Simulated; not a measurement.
The following input was run with an electronic-structure code.

```yaml
crystal:
  lattice:
    - [4.2220830869, 0.0, 0.0]
    - [-2.1110415434, 3.6564312101, 0.0]
    - [0.0, 0.0, 9.5311020341]
  atoms:
    - { symbol: Hg, position: [0.7442099639, 0.0, 0.6666666667] }
    - { symbol: Hg, position: [0.0, 0.7442099639, 0.3333333333] }
    - { symbol: Hg, position: [0.2557900361, 0.2557900361, 0.0] }
    - { symbol: S, position: [0.4728054631, 0.0, 0.1666666667] }
    - { symbol: S, position: [0.0, 0.4728054631, 0.8333333333] }
    - { symbol: S, position: [0.5271945369, 0.5271945369, 0.5] }
basis:
  ecutwfc: 500
kpoints:
  mp_grid: { grid: [12, 12, 4] }
hamiltonian:
  xc: r2scan
scf:
  occupations: { method: gaussian, width: 0.02 }
output:
  forces: true
  stress: true
  eigenvalues: true
relax:
  adjacent_minimum: "off"
  f_tol: 0.01
  max_steps: 30
  cell: { stress_tol: 0.1, fix: [volume] }
```

Launched with
```bash
dft run input.yaml --threads 1 --pin off --max-ram 2560MiB --backend cpu --events-out ev --progress --plain --runs-dir out
```

Level of theory: DFT r2SCAN, scalar-relativistic, plane waves, PAW.

From the run's log, abridged:

```
Pseudopotentials: kind: paw
Pseudopotential: Hg, paw, valence charge 20, recommended cutoff 500 eV (meta_gga)
Pseudopotential: S, paw, valence charge 6, recommended cutoff 500 eV (meta_gga)
Functional definition: r2SCAN
Crystal: 6 atoms, lattice volume = 147.139 Å³
Basis set: ecut = 500 eV, 3761 PW (Γ), exchange–correlation on 128×128×288 points (64 copies of the dense FFT grid, shifted against one another)
Bands: 47, of which v1, the nominal top of the filled ones, is band 39 counted from 1 (38 counted from 0)
Symmetry: 6 space group operations
Space group: P3221 (ITA 154), of the structure as read, at distance tolerance 5.3e-5 Å
k-points: 69 of 576 (time reversal used)
Initial density: superposition of atomic densities (neutral atoms: chi_scale 0, normalization atom), corrected by the library's trained network
Initial wavefunctions: pseudopotential atomic-orbital guess
Functional: x = r2scan, c = r2scan; τ floored in thin density (d = 2e-4 eV/Å³)
SCF iter   1: F=—  HF=-44202.312628 eV  |F-HF|=—  |Δ(HF+E_count)|=         —  Δρ=7.71e-3  dr2=5.86e-2  dr2_τ=8.69e-2  ethr=1.77e-3  ⟨swp⟩=6.7  Hψ=13409  notcnv=0  defer=2
SCF iter   2: F=—  HF=-44202.323217 eV  |F-HF|=—  |Δ(HF+E_count)|=   1.06e-2  Δρ=3.79e-3  dr2=9.33e-3  dr2_τ=2.30e-3  ethr=7.51e-5  ⟨swp⟩=3.0  Hψ=5999  notcnv=0  defer=220
SCF iter   3: F=—  HF=-44202.324385 eV  |F-HF|=—  |Δ(HF+E_count)|=   1.17e-3  Δρ=1.16e-3  dr2=1.10e-3  dr2_τ=5.31e-5  ethr=1.20e-5  ⟨swp⟩=2.5  Hψ=5110  notcnv=0  defer=220
SCF iter   4: F=—  HF=-44202.324638 eV  |F-HF|=—  |Δ(HF+E_count)|=   2.53e-4  Δρ=1.47e-4  dr2=1.94e-5  dr2_τ=5.48e-6  ethr=1.41e-6  ⟨swp⟩=2.0  Hψ=4190  notcnv=0  defer=220
SCF iter   5: F=—  HF=-44202.324880 eV  |F-HF|=—  |Δ(HF+E_count)|=   2.42e-4  Δρ=4.26e-5  dr2=2.42e-6  dr2_τ=2.45e-7  ethr=2.49e-8  ⟨swp⟩=2.0  Hψ=4853  notcnv=0  defer=220
SCF iter   6: F=-44202.324882 eV  HF=-44202.324882 eV  |F-HF|=6.28e-8  |Δ(HF+E_count)|=   1.70e-6  Δρ=7.04e-6  dr2=6.52e-8  dr2_τ=5.29e-9  ethr=1.28e-10  ⟨swp⟩=8.3  Hψ=16583  notcnv=0
SCF 1 converged in 6 iterations: F = -44202.324882 eV  dr2 = 6.52e-8
relax step   1: F+E_penalty+E_count = -44202.32488180 eV  Δ(F+E_penalty+E_count) = +0.000e0 eV  max|allowed force component| = 2.817e-1 eV/Å  Δτ_max = 0.0000 Å  P = +2.030 GPa  Ω = 147.139 Å³  fix = [volume]  reactions: volume +2.030 GPa (6 SCF iters, dr2 threshold 1.00e-7 eV, accepted)
Basis set: ecut = 500 eV, 3737 PW (Γ), exchange–correlation on 128×128×288 points (64 copies of the dense FFT grid, shifted against one another)
Initial density: handed on by an earlier stage of this run
Initial wavefunctions: those handed on with the density
SCF iter   1: F=—  HF=-44202.269253 eV  |F-HF|=—  |Δ(HF+E_count)|=         —  Δρ=2.09e-3  dr2=4.18e-3  dr2_τ=1.49e-1  ethr=5.27e-6  ⟨swp⟩=2.5  Hψ=15008  notcnv=0
SCF iter   2: F=—  HF=-44202.341470 eV  |F-HF|=—  |Δ(HF+E_count)|=   7.22e-2  Δρ=9.29e-4  dr2=6.83e-4  dr2_τ=1.62e-4  ethr=5.27e-6  ⟨swp⟩=3.0  Hψ=6982  notcnv=0
SCF iter   3: F=—  HF=-44202.341578 eV  |F-HF|=—  |Δ(HF+E_count)|=   1.08e-4  Δρ=5.21e-4  dr2=2.03e-4  dr2_τ=2.03e-5  ethr=8.75e-7  ⟨swp⟩=2.2  Hψ=3792  notcnv=0
SCF iter   4: F=—  HF=-44202.341882 eV  |F-HF|=—  |Δ(HF+E_count)|=   3.05e-4  Δρ=8.05e-5  dr2=9.64e-6  dr2_τ=9.95e-7  ethr=2.61e-7  ⟨swp⟩=2.5  Hψ=5210  notcnv=0
SCF iter   5: F=—  HF=-44202.341886 eV  |F-HF|=—  |Δ(HF+E_count)|=   4.01e-6  Δρ=1.94e-5  dr2=7.07e-7  dr2_τ=3.26e-8  ethr=1.24e-8  ⟨swp⟩=2.0  Hψ=4998  notcnv=0
SCF iter   6: F=-44202.341887 eV  HF=-44202.341887 eV  |F-HF|=1.19e-8  |Δ(HF+E_count)|=   3.68e-7  Δρ=5.08e-6  dr2=5.86e-8  dr2_τ=3.18e-9  ethr=7.69e-10  ⟨swp⟩=5.2  Hψ=12505  notcnv=0
SCF 2 converged in 6 iterations: F = -44202.341887 eV  dr2 = 5.86e-8
relax step   2: F+E_penalty+E_count = -44202.34188681 eV  Δ(F+E_penalty+E_count) = -1.701e-2 eV  max|allowed force component| = 5.308e-2 eV/Å  Δτ_max = 0.0272 Å  P = +1.026 GPa  Ω = 147.139 Å³  energy of the carried Pulay correction = +1.318e-17 eV  fix = [volume]  reactions: volume +1.026 GPa (6 SCF iters, dr2 threshold 6.00e-7 eV, accepted)
SCF iter   1: F=—  HF=-44202.234774 eV  |F-HF|=—  |Δ(HF+E_count)|=         —  Δρ=2.12e-3  dr2=3.08e-3  dr2_τ=2.24e-1  ethr=3.22e-6  ⟨swp⟩=3.0  Hψ=14689  notcnv=0
SCF iter   2: F=—  HF=-44202.343519 eV  |F-HF|=—  |Δ(HF+E_count)|=   1.09e-1  Δρ=8.43e-4  dr2=7.41e-4  dr2_τ=1.85e-4  ethr=3.22e-6  ⟨swp⟩=3.0  Hψ=7544  notcnv=0
SCF iter   3: F=—  HF=-44202.343545 eV  |F-HF|=—  |Δ(HF+E_count)|=   2.66e-5  Δρ=5.63e-4  dr2=3.27e-4  dr2_τ=2.31e-5  ethr=9.49e-7  ⟨swp⟩=1.0  Hψ=3243  notcnv=0
SCF iter   4: F=—  HF=-44202.343605 eV  |F-HF|=—  |Δ(HF+E_count)|=   5.99e-5  Δρ=7.10e-5  dr2=7.41e-6  dr2_τ=6.44e-7  ethr=4.19e-7  ⟨swp⟩=2.1  Hψ=5010  notcnv=0
SCF iter   5: F=—  HF=-44202.343778 eV  |F-HF|=—  |Δ(HF+E_count)|=   1.72e-4  Δρ=1.67e-5  dr2=7.07e-7  dr2_τ=8.79e-8  ethr=9.50e-9  ⟨swp⟩=2.0  Hψ=5443  notcnv=0
SCF iter   6: F=-44202.343778 eV  HF=-44202.343778 eV  |F-HF|=4.85e-9  |Δ(HF+E_count)|=   9.90e-8  Δρ=5.96e-6  dr2=6.11e-8  dr2_τ=8.00e-9  ethr=2.26e-10  ⟨swp⟩=5.9  Hψ=12879  notcnv=0
SCF 3 converged in 6 iterations: F = -44202.343778 eV  dr2 = 6.11e-8
relax step   3: F+E_penalty+E_count = -44202.34377780 eV  Δ(F+E_penalty+E_count) = -1.891e-3 eV  max|allowed force component| = 1.031e-2 eV/Å  Δτ_max = 0.0208 Å  P = +0.675 GPa  Ω = 147.139 Å³  energy of the carried Pulay correction = -6.589e-18 eV  fix = [volume]  reactions: volume +0.675 GPa (6 SCF iters, dr2 threshold 1.76e-7 eV, accepted)
SCF iter   1: F=—  HF=-44202.342320 eV  |F-HF|=—  |Δ(HF+E_count)|=         —  Δρ=2.49e-4  dr2=4.94e-5  dr2_τ=2.52e-3  ethr=6.02e-8  ⟨swp⟩=3.0  Hψ=14610  notcnv=0
SCF iter   2: F=—  HF=-44202.343632 eV  |F-HF|=—  |Δ(HF+E_count)|=   1.31e-3  Δρ=1.09e-4  dr2=1.15e-5  dr2_τ=2.46e-6  ethr=6.02e-8  ⟨swp⟩=2.6  Hψ=5981  notcnv=0
SCF iter   3: F=—  HF=-44202.343616 eV  |F-HF|=—  |Δ(HF+E_count)|=   1.60e-5  Δρ=6.63e-5  dr2=4.50e-6  dr2_τ=3.17e-7  ethr=1.47e-8  ⟨swp⟩=1.0  Hψ=3243  notcnv=0
SCF iter   4: F=—  HF=-44202.343852 eV  |F-HF|=—  |Δ(HF+E_count)|=   2.36e-4  Δρ=8.90e-6  dr2=1.35e-7  dr2_τ=1.20e-8  ethr=5.76e-9  ⟨swp⟩=2.0  Hψ=5106  notcnv=0
SCF iter   5: F=—  HF=-44202.343852 eV  |F-HF|=—  |Δ(HF+E_count)|=   6.74e-8  Δρ=2.67e-6  dr2=1.12e-8  dr2_τ=1.56e-9  ethr=1.73e-10  ⟨swp⟩=2.0  Hψ=5105  notcnv=0
SCF iter   6: F=-44202.343852 eV  HF=-44202.343852 eV  |F-HF|=1.75e-10  |Δ(HF+E_count)|=   5.92e-9  Δρ=6.74e-7  dr2=8.09e-10  dr2_τ=1.22e-10  ethr=8.52e-12  ⟨swp⟩=4.2  Hψ=10875  notcnv=0
SCF 4 converged in 6 iterations: F = -44202.343852 eV  dr2 = 8.09e-10
relax step   4: F+E_penalty+E_count = -44202.34385175 eV  Δ(F+E_penalty+E_count) = -7.395e-5 eV  max|allowed force component| = 1.497e-3 eV/Å  Δτ_max = 0.0022 Å  P = +0.630 GPa  Ω = 147.139 Å³  energy of the carried Pulay correction = +1.318e-17 eV  fix = [volume]  reactions: volume +0.630 GPa (6 SCF iters, dr2 threshold 6.64e-9 eV, accepted)
Initial wavefunctions: pseudopotential atomic-orbital guess (no wavefunctions were taken with the density)
SCF iter   1: F=—  HF=-44202.343454 eV  |F-HF|=—  |Δ(HF+E_count)|=         —  Δρ=1.35e-4  dr2=4.81e-7  dr2_τ=3.44e-7  ethr=2.75e-7  ⟨swp⟩=3.0  Hψ=21180  notcnv=0
SCF iter   2: F=—  HF=-44202.343834 eV  |F-HF|=—  |Δ(HF+E_count)|=   3.80e-4  Δρ=6.80e-5  dr2=1.22e-7  dr2_τ=2.91e-6  ethr=6.17e-10  ⟨swp⟩=2.0  Hψ=5106  notcnv=0
SCF iter   3: F=—  HF=-44202.343862 eV  |F-HF|=—  |Δ(HF+E_count)|=   2.75e-5  Δρ=9.46e-7  dr2=8.25e-10  dr2_τ=3.05e-10  ethr=1.57e-10  ⟨swp⟩=2.0  Hψ=5106  notcnv=0
SCF iter   4: F=-44202.343862 eV  HF=-44202.343862 eV  |F-HF|=1.60e-10  |Δ(HF+E_count)|=  9.24e-10  Δρ=3.92e-7  dr2=1.15e-10  dr2_τ=2.41e-11  ethr=1.00e-12  ⟨swp⟩=4.8  Hψ=11004  notcnv=0
SCF 5 converged in 4 iterations: F = -44202.343862 eV  dr2 = 1.15e-10
SCF converged after 4 iterations
Free energy (F): -44202.343862 eV
Harris-Foulkes:  -44202.343862 eV  (|F-HF|=1.60e-10)
Internal energy: -44202.343862 eV  (E = F + TS)
E sigma→0 (E₀):  -44202.343862 eV
Fermi energy:    8.885682 eV
--- Per-component energies (eV) ---
  E_band       = -1542.740661
  E_kinetic    = 2127.521955
  E_local      = -9995.938058  (includes V_loc(G=0)·N_el)
  E_nonlocal   = 308.233023
  E_hartree    = 4244.495892
  E_xc         = -897.559250
  E_vxc        = -1149.687288  (∫ρ·V_xc dr)
  E_paw        = -31742.173689  (= ΣΔE_a)
  E_vpaw       = -1395.173821  (= ΣTr[D̂ρ^β])
  E_aug_tail   = 0.001124  (compensation charges beyond the density's cutoff)
  E_vtau       = 73.311003  (kinetic-family band-sum trace: ∫τ·v_τ [+ j·A + Jᵃ·Aᵃ] dr)
  E_ewald      = -8246.148775
  E_core_change = -0.776083  (= ΣΔE_core)
  E_smearing   =  0.000000  (= −TS)
--- Forces (eV/Å), atoms counted from 1 ---
  atom   1  Hg    -0.00148163     0.00000000     0.00000000
  atom   2  Hg     0.00074081    -0.00128313     0.00000000
  atom   3  Hg     0.00074081     0.00128313     0.00000000
  atom   4  S     -0.00138414     0.00000000     0.00000000
  atom   5  S      0.00069207    -0.00119870     0.00000000
  atom   6  S      0.00069207     0.00119870     0.00000000
--- Stress (GPa, compression-positive) ---
        0.638241       0.000000       0.000000
        0.000000       0.638241       0.000000
        0.000000       0.000000       0.612179
  P = ⅓ Tr σ = 0.6296 GPa (6.296 kbar)
--- Band table (eV; the first three rows and the last of 69) ---
  k-point 0: bands = ["-108.4622", "-108.4621", "-108.4621", "-56.4374", "-56.4374", "-56.4359", "-56.2484", "-56.2481", "-56.2481", "-56.2290", "-56.2290", "-56.2285", "-5.6546", "-4.6997", "-4.6997", "0.6118", "0.6118", "1.0700", "1.1323", "1.1323", "1.3964", "1.5361", "1.6302", "1.6302", "1.8212", "1.8212", "1.8955", "1.8955", "1.9611", "1.9847", "3.9348", "3.9348", "6.2131", "6.5859", "6.5859", "6.6183", "7.6768", "7.9469", "7.9469", "9.7877", "11.7599", "11.7599", "13.2539", "13.2539", "14.0703", "15.0781", "15.0781"]
  k-point 1: bands = ["-108.4622", "-108.4621", "-108.4621", "-56.4377", "-56.4369", "-56.4360", "-56.2484", "-56.2482", "-56.2480", "-56.2291", "-56.2288", "-56.2285", "-5.5842", "-5.0676", "-4.3760", "0.2222", "0.8782", "1.0239", "1.2060", "1.2315", "1.4516", "1.5240", "1.5242", "1.6524", "1.8187", "1.8457", "1.8586", "1.9389", "1.9417", "1.9880", "3.8318", "4.2524", "5.6548", "6.5770", "6.6456", "6.7706", "7.8009", "7.8922", "7.9835", "10.0514", "11.3984", "11.6147", "13.1076", "13.9808", "14.1366", "14.6330", "15.6628"]
  k-point 2: bands = ["-108.4622", "-108.4622", "-108.4621", "-56.4379", "-56.4364", "-56.4364", "-56.2483", "-56.2483", "-56.2480", "-56.2291", "-56.2286", "-56.2286", "-5.3801", "-5.3801", "-4.2403", "0.0465", "0.9533", "0.9533", "1.2997", "1.4136", "1.4136", "1.4213", "1.5861", "1.5861", "1.8206", "1.8437", "1.8941", "1.8941", "1.9760", "1.9760", "3.8147", "4.8646", "4.8646", "6.5826", "6.7412", "6.7412", "7.8668", "7.9484", "7.9484", "10.7008", "10.7008", "11.4793", "13.1251", "14.3289", "14.3289", "15.0726", "15.0726"]
  k-point 68: bands = ["-108.4621", "-108.4621", "-108.4621", "-56.4380", "-56.4365", "-56.4365", "-56.2486", "-56.2486", "-56.2483", "-56.2291", "-56.2288", "-56.2288", "-4.9187", "-4.9187", "-4.3862", "0.2180", "1.1551", "1.1551", "1.3707", "1.5030", "1.5030", "1.5734", "1.6722", "1.6722", "1.9075", "1.9450", "1.9758", "1.9758", "2.1104", "2.1104", "3.9998", "4.0971", "4.0971", "5.5383", "5.5383", "5.9670", "6.1952", "6.1952", "7.4246", "11.0377", "11.7536", "11.7536", "13.3223", "13.3223", "13.6525", "14.7673", "15.4866"]
--- Relaxed structure (4 steps of the walk, 4 accepted, 1 SCFs on fresh bases) ---
  F+E_penalty+E_count = -44202.34386159 eV   max|allowed force component| = 1.482e-3 eV/Å   (the final SCF, on the basis selected at the relaxed cell)
  cell:  # Å, volume = 147.1388 Å³
    - [4.20897891, 0.0, 0.0]
    - [-2.10448945, 3.64508266, 0.0]
    - [0.0, 0.0, 9.59054240]
  atoms:
    - { symbol: Hg, position: [0.73496516, 0.0, 0.66666666] }
    - { symbol: Hg, position: [0.0, 0.73496516, 0.33333333] }
    - { symbol: Hg, position: [0.26503483, 0.26503483, 0.0] }
    - { symbol: S, position: [0.48185671, 0.0, 0.16666666] }
    - { symbol: S, position: [0.0, 0.48185671, 0.83333333] }
    - { symbol: S, position: [0.51814328, 0.51814328, 0.5] }
```

The relaxation met its thresholds.

The run took 3.5 min on 1 thread of Intel(R) Xeon(R) Platinum 8488C (Sapphire Rapids) (shared host), peak memory 0.94 GiB.

Spin–orbit coupling is left out, which can shift energies with elements as heavy as these.